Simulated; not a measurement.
## AlClO, a database entry at a rescaled volume

```xyz
6
Lattice="3.6046 0.0000 0.0000 0.0000 3.5947 0.0000 0.0000 0.0000 7.6374" Properties=species:S:1:pos:R:3 pbc="T T T"
Al    0.0000    1.7973    0.5346
Al    1.8023    0.0000    7.1028
O     0.0000    0.0000    7.1792
O     1.8023    1.7973    0.4582
Cl    0.0000    0.0000    2.2912
Cl    1.8023    1.7973    5.3462
```

The numbers come from plane-wave PAW DFT: a composed functional ({exchange: {pbe: {weight: 1.0, kappa: 1.157, mu: 0.1567}}, correlation: {pbe: {weight: 1.0, beta: 0.0446}}}), no spin polarisation, 420 eV, 7×7×4 Γ-centred k points, fermi-dirac occupations (width 0.1 eV). Nothing was relaxed.

Task: Where is the largest force?

Result: The largest is on Al2 (and as large on other atoms): 2.86 eV/Å, components (0.00, 0.00, -2.86). It makes 92° with the line to a nearest neighbour, O3 at 1.80 Å.

Task: Which orbitals make up the band edges?

Result: Within 0.7 eV of the edges, the states project mainly on Cl p (90 %) below the gap and on Al s (54 %), O s (15 %) and Cl p (13 %) above it.

Task: Give the Bader charges.

Result: Bader charges in e: Al +2.51, Cl -0.77, O -1.74. In the mean Al gives up most and O takes most.

Task: What is the band gap?

Result: The gap is 3.64 eV, indirect (the least direct gap found is 3.81 eV).

Task: Is the cell too large or too small?

Result: The pressure is -1.4 GPa (compression positive), so with the atoms held at these fractions the cell would first shrink; the forces are large, so a full relaxation may end otherwise. The principal stresses -13.3, 2.0, 7.1 GPa differ, so its shape would change too.

Origin: a database entry at a rescaled volume. Caveats: forces this large suggest misplaced atoms in the database entry; atoms or cell far from equilibrium; forces of this functional can be a tenth off on these datasets.

Run time: the run behind this (6 atoms in its input) took 78 s of wall time on one thread (processor not recorded). The program was a development build.
